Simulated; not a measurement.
# Which way does ZrO2 + SiS2 ⇌ ZrS2 + SiO2 run?

Plane-wave DFT with scalar-relativistic PAW potentials, cutoff 420 eV, Γ-centred meshes chosen by cell and gap, Gaussian smearing with energies taken to zero width. Every cell was relaxed (cell and atoms) in a run of its own, within the symmetry of its start. Functional: PBE.

Total energies hold large constants for each element; a whole number of eV per atom of each element is taken off below, which cancels in a balanced reaction.

| compound | lowest structure computed | structures tried | V (Å³/atom) | gap on mesh (eV) | E (eV per formula unit, common shift removed) |
| --- | --- | --- | --- | --- | --- |
| ZrO2 | P2_1/c | 12 | 12.02 | 3.65 | -10.0339 |
| SiS2 | Ibam | 5 | 32.91 | 3.09 | -1.9766 |
| ZrS2 | P-3m1 | 6 | 26.49 | 1.14 | -4.6537 |
| SiO2 | I-42d | 14 | 15.52 | 5.74 | -8.1047 |

Question: Work out the reaction energy at 0 K.

Answer: ΔE = E(ZrS2) + E(SiO2) − E(ZrO2) − E(SiS2) = -0.748 eV, or -72 kJ per mole of reaction (-125 meV/atom). The right side is lower: Zr takes S and Si takes O. Pauling's electronegativities (Zr 1.33, Si 1.9; O 3.44, S 2.58) would pair Zr with O, the most ionic bond; the result goes the other way, so matching of sizes, lattice energies or covalent bonding outweigh it. All four are computed as solids; where they are solids at ordinary conditions entropy changes little. A lower structure that wasn't tried would shift the value, and mixed crystals may lie lower than either side. This functional puts SiO2 lowest in I-42d, which isn't its usual phase at room temperature.

Each cell of SiS2, ZrS2 holds layers, chains or molecules, and where no dispersion correction was added their binding is poorly described.

Time and hardware: 4 timed runs behind this (PBE cell relaxation; inputs of 3 to 12 atoms) took 1.4 to 81 s of wall time each, on 4 to 8 threads of various Arm Neoverse and Intel Xeon processors. Launch command of the longest: `dft run input.yaml --threads 8 --pin off --max-ram 20480MiB --backend cpu --events-out ev --progress --plain --runs-dir out`. The hosts were shared with other jobs. The program was a development build.
